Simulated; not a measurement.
**How Ti$_{2}$C stores the work of compression**

The calculation used an electronic-structure code, DFT PBE, scalar-relativistic, plane waves, PAW. Settings: 420 eV cutoff, 15×15×15 k-mesh, Gaussian smearing of 0.10 eV, no spin polarisation.

Reference structure (relaxed):

```xyz
3
Lattice="1.5418 0.8901 4.8281 -1.5418 0.8901 4.8281 0.0000 -1.7803 4.8281" Properties=species:S:1:pos:R:3 pbc="T T T"
Ti    0.0000    0.0000    3.5529
Ti    0.0000    0.0000   10.9315
C     0.0000    0.0000    7.2422
```

Cell and atoms were relaxed at each target pressure within the start's symmetry (R-3m), at zero temperature; other phases can be more stable under pressure. H = E + PV with P the target; E is the free energy at the smearing used, whose derivative the pressure is, per atom and counted from zero pressure. The mesh named is that at zero pressure; some other pressures ran on another.

| P (GPa) | V (Å³/atom) | E − E0 (meV) | H − H0 (meV) |
| --- | --- | --- | --- |
| 0 | 13.252 | 0.0 | 0.0 |
| 3 | 12.971 | 2.6 | 245.5 |
| 8 | 12.565 | 16.3 | 643.7 |
| 15 | 12.096 | 49.7 | 1182.1 |
| 30 | 11.328 | 155.6 | 2276.7 |
| 60 | 10.242 | 454.1 | 4289.8 |

Problem. Thermodynamics gives dH/dP = V along a relaxed path. Integrate V over P by the trapezoid rule and compare with the computed enthalpies.

Solution. With 1 eV/Å³ = 160.22 GPa, each step adds the mean volume times ΔP / 160.22:
| P (GPa) | ∫V dP (meV) | H − H0 (meV) | difference (meV) |
| --- | --- | --- | --- |
| 3 | 245.5 | 245.5 | 0.0 |
| 8 | 644.0 | 643.7 | 0.2 |
| 15 | 1182.7 | 1182.1 | 0.6 |
| 30 | 2279.2 | 2276.7 | 2.5 |
| 60 | 4298.7 | 4289.8 | 8.9 |

V(P) curves upward, so the trapezoid rule runs high; integrating a smooth curve through the same points puts that excess at about 8.4 meV at 60 GPa, against the 8.9 meV found.

Problem. At 60 GPa, how much of the enthalpy change is stored energy and how much is the PV term?

Solution. E rises by 454 meV/atom and PV is 60 × 10.242 / 160.22 = 3836 meV/atom, so PV makes 89 % of ΔH. So between rival structures at high pressure a small difference in volume can outweigh the difference in energy: 1 % of this volume is worth 38.4 meV/atom at this pressure.

Problem. What bulk modulus do the lowest pressures give?

Solution. From the pressures that the runs reached, -3.01 GPa (13.574 Å³) and 3.00 GPa (12.971 Å³), B = −ΔP/Δln V = 6.01 / 0.0454 = 132 GPa, a mean over that range.

Run times: 7 of the runs behind this (inputs of 3 atoms) needed 68 s to 3.1 min of wall time each (median 2.2 min), on one thread of Intel Xeon 6975P-C (Granite Rapids), where recorded. Of these: PBE cell relaxation, 68 s. Some hosts were shared, so the times are rough. The program was a development build.
